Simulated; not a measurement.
# Cs2InAgCl6 (Fm-3m): relaxation of cell and atoms with LDA

Aim: the relaxation of cell and atoms of Cs2InAgCl6 with LDA.

Everything below comes from runs of the program. Logs are shortened: lines on timing, memory, paths and dates and some standing lists are left out, and cuts for length are marked.

## 1. The crystal as given

It takes space group Fm-3m (No. 225, cubic). Conventional cell: a = 10.469 Å, b = 10.469 Å, c = 10.469 Å, α = 90.00°, β = 90.00°, γ = 90.00°. Cs (site symmetry -43m) has 12 Cl at 3.70 Å as nearest neighbours. In (site symmetry m-3m) is surrounded by 6 Cl at 2.51 Å. Ag (site symmetry m-3m) is surrounded by 6 Cl at 2.72 Å. Cl (site symmetry 4mm) has 1 In at 2.51 Å and 1 Ag at 2.72 Å as nearest neighbours.

## 2. Relaxation of cell and atoms, LDA, target pressure 5 GPa, at which the enthalpy is minimised

input.yaml

```yaml
crystal:
  lattice:
    - [0.0, 5.2345, 5.2345]
    - [5.2345, 0.0, 5.2345]
    - [5.2345, 5.2345, 0.0]
  atoms:
    - { symbol: Cs, position: [0.75, 0.75, 0.75] }
    - { symbol: Cs, position: [0.25, 0.25, 0.25] }
    - { symbol: In, position: [0.0, 0.0, 0.0] }
    - { symbol: Ag, position: [0.5, 0.5, 0.5] }
    - { symbol: Cl, position: [0.76021, 0.76021, 0.23979] }
    - { symbol: Cl, position: [0.23979, 0.23979, 0.76021] }
    - { symbol: Cl, position: [0.76021, 0.23979, 0.76021] }
    - { symbol: Cl, position: [0.23979, 0.76021, 0.76021] }
    - { symbol: Cl, position: [0.23979, 0.76021, 0.23979] }
    - { symbol: Cl, position: [0.76021, 0.23979, 0.23979] }
hamiltonian:
  xc: lda
  pseudopotentials: { kind: paw }
kpoints:
  mp_grid: { grid: [4, 4, 4] }
scf:
  occupations: { method: fermi_dirac, width: 0.05 }
output:
  forces: true
  stress: true
  eigenvalues: true
relax:
  f_tol: 0.01
  max_steps: 40
  cell: { stress_tol: 0.05, p_target: 5.0 }
```

Potentials or basis: built-in PAW.

On the command line:

```sh
$ dft run input.yaml --threads 4 --pin off --max-ram 11264MiB --backend cpu --events-out ev --progress --plain --runs-dir out
```

Standard output:

```text
Warning: RAYON_NUM_THREADS=4 ignored (pool sized by the plan → 4); use --threads N
Engine: dft, aarch64-unknown-linux-gnu
Pseudopotentials: kind: paw
Pseudopotential: Cs, paw, valence charge 9, recommended cutoff 420 eV (normal), Cs.paw
Pseudopotential: In, paw, valence charge 13, recommended cutoff 420 eV (normal), In.paw
Pseudopotential: Ag, paw, valence charge 19, recommended cutoff 420 eV (normal), Ag.paw
Pseudopotential: Cl, paw, valence charge 7, recommended cutoff 420 eV (normal), Cl.paw
Functional definition: SPW92
  exchange = slater_x
  correlation = pw_c
Crystal: 10 atoms, lattice volume = 286.850 Å³
Basis set: ecut = 420 eV, 5601 PW (Γ)
Bands: 56, of which v1, the nominal top of the filled ones, is band 46 counted from 1 (45 counted from 0)
Symmetry: 48 space group operations
Space group: Fm-3m (ITA 225), of the structure as read, at distance tolerance 6.6e-5 Å
k-points: 8 of 64
Non-local potential: Cs, projectors of the file, l = 0: 3, l = 1: 2, l = 2: 2, l = 3: 2
Non-local potential: In, projectors of the file, l = 0: 2, l = 1: 2, l = 2: 2, l = 3: 2
Non-local potential: Ag, projectors of the file, l = 0: 3, l = 1: 2, l = 2: 2, l = 3: 1
Non-local potential: Cl, projectors of the file, l = 0: 2, l = 1: 2, l = 2: 2
PAW form: soft (Blöchl's): semilocal exchange-correlation on the pseudo side does not see the compensation charge
PAW frozen core: Cs, regenerated for the run's functional, and the local potential with it (the file was generated under x = pbe(κ = 0.804, μ = 0.2195149727645171), c = pbe(β = 0.06672455060314922))
PAW frozen core: In, regenerated for the run's functional, and the local potential with it (the file was generated under x = pbe(κ = 0.804, μ = 0.2195149727645171), c = pbe(β = 0.06672455060314922))
PAW frozen core: Ag, regenerated for the run's functional, and the local potential with it (the file was generated under x = pbe(κ = 0.804, μ = 0.2195149727645171), c = pbe(β = 0.06672455060314922))
PAW frozen core: Cl, regenerated for the run's functional, and the local potential with it (the file was generated under x = pbe(κ = 0.804, μ = 0.2195149727645171), c = pbe(β = 0.06672455060314922))
PAW one-centre angular grid: Cs, 194 points (default); XC on 64 Gauss nodes
PAW one-centre angular grid: In, 590 points (default); XC on 64 Gauss nodes
PAW one-centre angular grid: Ag, 590 points (default); XC on 64 Gauss nodes
PAW one-centre angular grid: Cl, 110 points (default); XC on 64 Gauss nodes
Initial density: superposition of atomic densities (neutral atoms: chi_scale 0, normalization atom), corrected by the library's trained network
Initial wavefunctions: pseudopotential atomic-orbital guess
Functional: x = slater, c = lda
SCF iter   1: F=—  HF=-30203.357514 eV  |F-HF|=—  |Δ(HF+E_count)|=         —  Δρ=7.54e-3  dr2=1.60e-1  ethr=1.77e-3  ⟨swp⟩=9.1  Hψ=2007  notcnv=0  defer=6
preconditioner: auto → Resta (q_TF=auto, 2.257 Å⁻¹)  ε∞=3.6  [insulator: Δε(μ)=0.764 eV  Ē_g=12.528 eV  σ=0.050 eV  W_gap=1.00  n_scr=58 (ndim 8)  ℏωp=20.1 eV  f_vac=0.035  D(μ)=0.00/eV (n_scr^D=0)  ε∞_Penn≈3.6]
SCF iter   2: F=—  HF=-30203.313452 eV  |F-HF|=—  |Δ(HF+E_count)|=   4.41e-2  Δρ=3.34e-3  dr2=2.59e-2  ethr=1.74e-4  ⟨swp⟩=2.0  Hψ=792  notcnv=0  defer=24
SCF iter   3: F=—  HF=-30203.306273 eV  |F-HF|=—  |Δ(HF+E_count)|=   7.18e-3  Δρ=1.19e-3  dr2=3.31e-3  ethr=2.82e-5  ⟨swp⟩=2.0  Hψ=757  notcnv=0  defer=24
SCF iter   4: F=—  HF=-30203.305594 eV  |F-HF|=—  |Δ(HF+E_count)|=   6.78e-4  Δρ=3.27e-4  dr2=2.85e-4  ethr=3.59e-6  ⟨swp⟩=2.0  Hψ=782  notcnv=0  defer=24
SCF iter   5: F=—  HF=-30203.305609 eV  |F-HF|=—  |Δ(HF+E_count)|=   1.48e-5  Δρ=6.66e-5  dr2=1.40e-5  ethr=3.10e-7  ⟨swp⟩=2.5  Hψ=654  notcnv=0  defer=24
SCF iter   6: F=—  HF=-30203.305527 eV  |F-HF|=—  |Δ(HF+E_count)|=   8.17e-5  Δρ=1.76e-5  dr2=1.25e-6  ethr=1.53e-8  ⟨swp⟩=2.9  Hψ=792  notcnv=0  defer=24
[... 73 lines left out ...]
SCF iter   5: F=—  HF=-30203.197617 eV  |F-HF|=—  |Δ(HF+E_count)|=  7.39e-10  Δρ=4.30e-7  dr2=3.53e-10  ethr=5.20e-12  ⟨swp⟩=2.0  Hψ=692  notcnv=0
SCF iter   6: F=-30203.197617 eV  HF=-30203.197617 eV  |F-HF|=3.64e-12  |Δ(HF+E_count)|=  1.82e-11  Δρ=8.90e-8  dr2=1.51e-11  ethr=1.00e-12  ⟨swp⟩=8.8  Hψ=1849  notcnv=0
SCF 7 converged in 6 iterations: F = -30203.197617 eV  dr2 = 1.51e-11
relax step   7: F+E_penalty+E_count = -30203.19761676 eV  Δ(F+E_penalty+E_count) = +2.956e-3 eV  max|allowed force component| = 2.903e-4 eV/Å  Δτ_max = 0.0000 Å  P = +5.005 GPa  Ω = 240.839 Å³  stress off target by 5.41e-3 GPa  SCF on the basis re-selected at this cell (its energy is not comparable with the rows above)  (6 SCF iters)
basis re-selected at this cell: Δ(F+E_penalty+E_count) = +2.956e-3 eV, ΔP = +0.001 GPa vs the last step (what re-selecting the basis moved, of the pressure what is left beyond the Pulay correction that the steps carried, after the strain that the cell walked since its last selection, with what the two solves' SCF thresholds leave and, on support functions, any second-order correction that the steps lacked; it is no measure of the basis error at this ecutwfc). The dense FFT grid was sized anew with the basis: this SCF ran on 48×48×48 points, the steps before it on 50×50×50, so part of this shift can come from that change (see relax.cell in the input reference). This SCF's stress stands 5.41e-3 GPa from its target on what of the cell is left free (relax.cell.stress_tol is 5.00e-2 GPa) and its largest allowed force component is 2.90e-4 eV/Å (relax.f_tol is 1.00e-2 eV/Å): within both
SCF converged after 6 iterations
Free energy (F): -30203.197617 eV
Harris-Foulkes:  -30203.197617 eV  (|F-HF|=3.64e-12)
Internal energy: -30203.197404 eV  (E = F + TS)
E sigma→0 (E₀):  -30203.197511 eV
Entropy (-TS):   -0.000212 eV (-0.021 meV/atom)
Fermi energy:    6.871462 eV
--- Per-component energies (eV) ---
  E_band       = -531.785620
  E_kinetic    = 2040.574558
  E_local      = -7124.941415  (includes V_loc(G=0)·N_el)
  E_nonlocal   = 710.702190
  E_hartree    = 2964.544117
  E_xc         = -1383.663855
  E_vxc        = -1324.897848  (∫ρ·V_xc dr)
  E_paw        = -21350.166875  (= ΣΔE_a)
  E_vpaw       = -762.312183  (= ΣTr[D̂ρ^β])
  E_aug_tail   = 0.000893  (compensation charges beyond the density's cutoff)
  E_ewald      = -6062.940424
  E_core_change = 2.693407  (= ΣΔE_core)
  E_smearing   = -0.000212  (= −TS)
  E_closure    = 0.000000  (closes the sum)
  Σ components = -30203.197617   (vs F -30203.197617, Δ=0.00e0)
--- Forces (eV/Å), atoms counted from 1 ---
  atom   1  Cs     0.00000000    -0.00000000    -0.00000000
  atom   2  Cs    -0.00000000     0.00000000     0.00000000
  atom   3  In    -0.00000000     0.00000000    -0.00000000
  atom   4  Ag     0.00000000     0.00000000    -0.00000000
  atom   5  Cl    -0.00000000    -0.00000000    -0.00029028
  atom   6  Cl     0.00000000    -0.00000000     0.00029028
  atom   7  Cl    -0.00000000    -0.00029028    -0.00000000
  atom   8  Cl    -0.00029028     0.00000000    -0.00000000
  atom   9  Cl     0.00000000     0.00029028    -0.00000000
  atom  10  Cl     0.00029028    -0.00000000    -0.00000000
  max |Σ_I F_I| component: 1.83e-17 eV/Å
--- Stress (GPa, compression-positive) ---
        5.005406      -0.000000      -0.000000
       -0.000000       5.005406      -0.000000
       -0.000000      -0.000000       5.005406
  P = ⅓ Tr σ = 5.0054 GPa (50.054 kbar)
--- Band table (eV; the first three rows and the last of 8) ---
  k-point 0: bands = ["-83.7138", "-47.3177", "-47.3177", "-47.3177", "-13.6386", "-13.5804", "-9.0032", "-8.9140", "-8.9140", "-8.2395", "-8.2395", "-8.2395", "-7.6056", "-7.6056", "-7.6056", "-6.7705", "-6.7705", "-1.0886", "-0.9517", "-0.9517", "-0.9517", "-0.6801", "-0.6801", "-0.6801", "1.8220", "1.8220", "1.8220", "2.0298", "2.0298", "2.7238", "2.7238", "2.7238", "4.0573", "4.0573", "4.0573", "4.4545", "4.4545", "4.4545", "4.5955", "4.5955", "4.5955", "4.9104", "4.9104", "4.9104", "6.5252", "6.5252", "7.1013", "10.9230", "10.9230", "10.9954", "10.9954", "10.9954", "11.1947", "12.3486", "12.3486", "12.3486"]
  k-point 1: bands = ["-83.7138", "-47.3177", "-47.3177", "-47.3177", "-13.6273", "-13.5864", "-8.9369", "-8.9279", "-8.9279", "-8.3768", "-8.2159", "-8.2159", "-7.6053", "-7.6053", "-7.6048", "-6.7908", "-6.7908", "-0.8533", "-0.8533", "-0.7988", "-0.6896", "-0.6467", "-0.6467", "-0.5204", "1.3126", "1.3906", "1.3906", "2.5530", "2.6607", "2.6607", "2.7259", "2.7259", "3.7509", "3.7841", "3.7841", "4.1660", "4.4550", "4.4550", "4.4733", "4.6198", "4.6198", "4.6972", "4.6972", "4.7699", "6.0865", "6.0865", "7.9564", "10.9860", "11.4325", "11.4325", "11.8109", "11.8231", "11.8231", "12.7010", "12.8071", "12.8071"]
  k-point 2: bands = ["-83.7138", "-47.3177", "-47.3177", "-47.3177", "-13.6043", "-13.6041", "-8.9411", "-8.9411", "-8.8113", "-8.5711", "-8.1927", "-8.1927", "-7.6051", "-7.6051", "-7.6040", "-6.8113", "-6.8113", "-0.6993", "-0.6993", "-0.6615", "-0.6615", "-0.3958", "-0.3864", "-0.2645", "0.6669", "1.1928", "1.1928", "2.4007", "2.6634", "2.6634", "3.0388", "3.3006", "3.3006", "3.6020", "3.6020", "4.0618", "4.0618", "4.3894", "4.4081", "4.4966", "4.5977", "4.5977", "4.6595", "4.6595", "5.7163", "5.7163", "9.0178", "10.4004", "12.2810", "12.2810", "12.4201", "12.4201", "12.4352", "12.4861", "13.5198", "13.5198"]
  k-point 7: bands = ["-83.7138", "-47.3177", "-47.3177", "-47.3177", "-13.6023", "-13.6023", "-9.0552", "-8.9340", "-8.7926", "-8.3251", "-8.2555", "-8.2555", "-7.6046", "-7.6043", "-7.6043", "-6.9410", "-6.7944", "-0.5634", "-0.5634", "-0.5364", "-0.5205", "-0.4345", "-0.4262", "-0.4011", "0.9825", "1.8361", "1.8361", "2.0218", "2.3710", "2.3710", "2.6866", "2.6990", "3.4995", "3.4995", "3.7645", "3.8514", "3.8514", "3.8573", "3.9091", "4.3732", "4.3732", "4.7615", "4.7615", "4.9079", "5.2317", "5.8923", "10.2328", "11.6930", "12.8249", "12.8249", "13.1586", "13.1586", "13.3765", "13.3765", "13.3786", "13.4243"]
--- Relaxed structure (6 steps of the walk, 5 accepted, 1 SCFs on fresh bases) ---
  F+E_penalty+E_count = -30203.19761676 eV   max|allowed force component| = 2.903e-4 eV/Å   (the final SCF, on the basis selected at the relaxed cell)
  cell:  # Å, volume = 240.8386 Å³
    - [1.4012330682468078e-34, 4.93816226686007, 4.93816226686007]
    - [4.93816226686007, -2.375717786257621e-33, 4.93816226686007]
    - [4.93816226686007, 4.93816226686007, -5.732293537007542e-35]
  atoms:
    - { symbol: Cs, position: [0.7499999999999999, 0.7499999999999999, 0.7499999999999999] }
    - { symbol: Cs, position: [0.24999999999999997, 0.24999999999999997, 0.24999999999999997] }
    - { symbol: In, position: [-1.0066334049631368e-18, -1.698434963106559e-19, 1.4498835050909376e-19] }
    - { symbol: Ag, position: [0.49999999999999994, 0.49999999999999994, 0.49999999999999994] }
    - { symbol: Cl, position: [0.752408402613353, 0.752408402613353, 0.24759159738664704] }
    - { symbol: Cl, position: [0.24759159738664707, 0.24759159738664707, 0.752408402613353] }
    - { symbol: Cl, position: [0.752408402613353, 0.24759159738664704, 0.7524084026133528] }
    - { symbol: Cl, position: [0.24759159738664704, 0.752408402613353, 0.7524084026133528] }
    - { symbol: Cl, position: [0.24759159738664704, 0.752408402613353, 0.24759159738664704] }
    - { symbol: Cl, position: [0.752408402613353, 0.24759159738664704, 0.24759159738664704] }
```

Run time: 21 s. Hardware: 4 threads of Arm Neoverse V1, shared host; peak memory 0.79 GiB.

Results:

```yaml
Free_energy: -30203.1976 eV
Relaxed_volume: 24.08 Å³/atom
Relaxed_cell: a = 6.984 Å, b = 6.984 Å, c = 6.984 Å, α = 60.00°, β = 60.00°, γ = 60.00°
Space_group_after_relaxing_to_0.05_Å: Fm-3m (No. 225)
Energy_change_on_relaxing_the_enthalpy_is_what_falls: +10.8 meV/atom
Ionic_steps: 6
Pressure_after_relaxing: 5.0 GPa
Band_gap_on_the_k_mesh: 0.58 eV, direct
```

Step by step:
| step | energy change (eV) | largest force (eV/Å) | volume (Å³) |
| --- | --- | --- | --- |
| 1 | 0.0000 | 0.3125 | 286.85 |
| 2 | -0.0534 | 0.0035 | 246.87 |
| 3 | 0.1917 | 0.0536 | 238.26 |
| 4 | 0.1265 | 0.0146 | 240.16 |
| 5 | 0.1050 | 0.0006 | 240.84 |
| 6 | 0.1079 | 0.0003 | 240.84 |

Final structure:
```cif
data_structure
_symmetry_space_group_name_H-M 'P 1'
_symmetry_Int_Tables_number 1
_cell_length_a 6.9836
_cell_length_b 6.9836
_cell_length_c 6.9836
_cell_angle_alpha 60.000
_cell_angle_beta 60.000
_cell_angle_gamma 60.000
_cell_volume 240.84
loop_
_atom_site_label
_atom_site_type_symbol
_atom_site_fract_x
_atom_site_fract_y
_atom_site_fract_z
_atom_site_occupancy
Cs1 Cs 0.75000 0.75000 0.75000 1
Cs2 Cs 0.25000 0.25000 0.25000 1
In1 In 0.00000 0.00000 0.00000 1
Ag1 Ag 0.50000 0.50000 0.50000 1
Cl1 Cl 0.75241 0.75241 0.24759 1
Cl2 Cl 0.24759 0.24759 0.75241 1
Cl3 Cl 0.75241 0.24759 0.75241 1
Cl4 Cl 0.24759 0.75241 0.75241 1
Cl5 Cl 0.24759 0.75241 0.24759 1
Cl6 Cl 0.75241 0.24759 0.24759 1
```

Caveat: the volume moved by over 15 %; the plane-wave basis is chosen anew once the cell has moved, so the energies of steps on either side of that aren't comparable; spin-orbit coupling is left out, which moves the levels of the heavy elements; the PAW data sets come from PBE, with cores solved anew for the run's functional, which leaves a small shift of forces and pressure.
